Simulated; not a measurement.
# Response of RbCl to small distortions

```
CELL_PARAMETERS angstrom
0.00000 3.27400 3.27400
3.27400 0.00000 3.27400
3.27400 3.27400 0.00000
ATOMIC_POSITIONS crystal
Rb 0.00000 0.00000 0.00000
Cl 0.50000 0.50000 0.50000
```

Atom numbers follow the list: Rb1, Cl2.

The cell is COD entry 8103714, as deposited and not checked against the literature; nothing was relaxed. It differs from other determinations.

Theory: DFT, PBE, all-electron PAW with datasets made for the crystal, scalar-relativistic.

The runs use a Γ-centred 7×7×7 k mesh, Fermi–Dirac smearing of 0.02 eV, cutoff 220 eV (chosen by the program for this cell), no spin polarisation.

The unchanged cell is at 1.15 GPa.

Semilocal functionals give too small gaps.

x, y and z are the Cartesian axes of the cell as listed; fractional coordinates follow a strain, and an engineering shear is twice the off-diagonal strain component.

Vzz stands for the principal value of largest size of the field-gradient tensor, whatever its axis.

Spin–orbit coupling is left out, which moves gradients at and beside heavy atoms by some per cent and at worst by a factor of two.

Q: With this change (z strained by +2 % at fixed volume), what becomes of the energy and stress and field gradients and gap?

A: Energy change +2 meV/atom; stress change (xx, yy, zz, yz, xz, xy) 0.41, 0.41, -0.67, 0.00, 0.00, 0.00 GPa, compression positive; Vzz in 10²¹ V/m²: Rb1 0 → 1.27 (η = 0.00), Cl2 0 → 0.35 (η = 0.00); gap on the k mesh 5.05 → 5.03 eV.

Q: With this change (z strained by +3 % at fixed volume), what becomes of the energy and stress and field gradients and gap?

A: Energy change +5 meV/atom; stress change (xx, yy, zz, yz, xz, xy) 0.63, 0.63, -0.95, 0.00, 0.00, 0.00 GPa, compression positive; Vzz in 10²¹ V/m²: Rb1 0 → 1.87 (η = 0.00), Cl2 0 → 0.51 (η = 0.00); gap on the k mesh 5.05 → 5.02 eV.

With atom 1 (Rb) moved by (0.0289, 0.0289, 0.0289) Å: energy change under 1 meV/atom; stress change (xx, yy, zz, yz, xz, xy) 0.02, 0.02, 0.02, 0.00, 0.00, 0.00 GPa, compression positive; change of the force on Rb1 (-0.039, -0.039, -0.039) eV/Å; Vzz in 10²¹ V/m²: Rb1 0 → 0.02 (η = 0.00), Cl2 0 → 0 (under 0.004); gap on the k mesh 5.05 → 5.05 eV.

Q: What force constant does this one finite step give for Rb1 along its displacement (all its periodic images move with it)?

A: k = −ΔF·u/|u|² = 1.33 eV/Å², so the force pulls the atom back.

Run times: 4 timed runs behind this (inputs of 2 atoms) took 4.6 to 7.9 s of wall time each, on one thread of Arm Neoverse V1 or Intel Xeon Platinum 8259CL (Skylake/Cascade Lake). Launch command: `dft run input.yaml --threads 1 --pin off --max-ram 2048MiB --backend cpu --events-out ev --progress --plain --runs-dir out`. The hosts were shared, and the program was a development build.
